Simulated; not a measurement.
## Property card for RbVF$_{3}$

All numbers below come from DFT PBE, scalar-relativistic, plane waves, PAW.

Settings: cutoff 420 eV, Γ-centred mesh 8×8×8 on the computed 5-atom cell, Gaussian smearing of 0.02 eV; collinear spin from starting moments 0 2.49 0 0 0 μB.

The structure is relaxed at this level of theory with its symmetry kept. Whether it is the stable form of this composition wasn't checked.

Space group Pm-3m (No. 221). a = 4.234 Å, b = 4.234 Å, c = 4.234 Å, α = 90.00°, β = 90.00°, γ = 90.00°
| atom | site | symmetry | x | y | z |
| --- | --- | --- | --- | --- | --- |
| Rb | 1a | m-3m | 0.0000 | 0.0000 | 0.0000 |
| V | 1b | m-3m | 0.5000 | 0.5000 | 0.5000 |
| F | 3c | 4/mm.m | 0.5000 | 0.5000 | 0.0000 |

```
Space group                                                                                                                                 : Pm-3m (No. 221)
Volume per atom                                                                                                                             : 15.18 Å³
Formation energy from the elements' standard states (uncorrected)                                                                           : -2.610 eV/atom
Kohn–Sham band gap                                                                                                                          : 0.82 eV, indirect from R to Γ
Löwdin character of the top 1 eV of the valence band                                                                                        : V 3d 93 %
Löwdin character of the lowest 1 eV of the conduction band                                                                                  : V 3d 85 % (semilocal functionals without a Hubbard U place empty 3d levels too low)
Electron masses at the edge by Cartesian direction of the standard setting (m_e; degenerate bands sorted by energy; no spin-orbit coupling) : x: 18, 0.71; y: 18, 0.71; z: 18, 0.71
Hole masses at the edge by Cartesian direction of the standard setting (m_e; degenerate bands sorted by energy; no spin-orbit coupling)     : x: over 30, 1.8, 1.8; y: over 30, 1.8, 1.8; z: over 30, 1.8, 1.8
Bulk modulus                                                                                                                                : 67 GPa
Its pressure derivative                                                                                                                     : 4.7
Electronic dielectric constant xx, yy, zz of the standard setting (independent particles)                                                   : 2.7, 2.7, 2.7
Bader charges (e)                                                                                                                           : Rb (1 in the cell) 0.88, V (1 in the cell) 1.56, F (3 in the cell) -0.82
Total moment                                                                                                                                : 3.00 μB per cell
Site moments (μB; atoms counted from 1 over the whole cell)                                                                                 : V (atom 2) 2.26
```

Only this magnetic start was tried.

Symmetry holds off the tilts and polar distortions that many cubic perovskites undergo.

Time and hardware: 14 of the runs behind this needed 3.8 s to 2.2 min of wall time each (median 10 s), on one thread of Arm Neoverse V2 (where recorded). For example: PBE single point (7 runs), 9.8 to 14 s each; PBE cell relaxation, 51 s. Launch command of the longest: `dft run input.yaml --threads 1 --pin off --max-ram 2560MiB --backend cpu --events-out ev --progress --plain --runs-dir out`. The times give a sense of scale, and aren't a controlled comparison. Some hosts were shared with other jobs. The program was a development build.
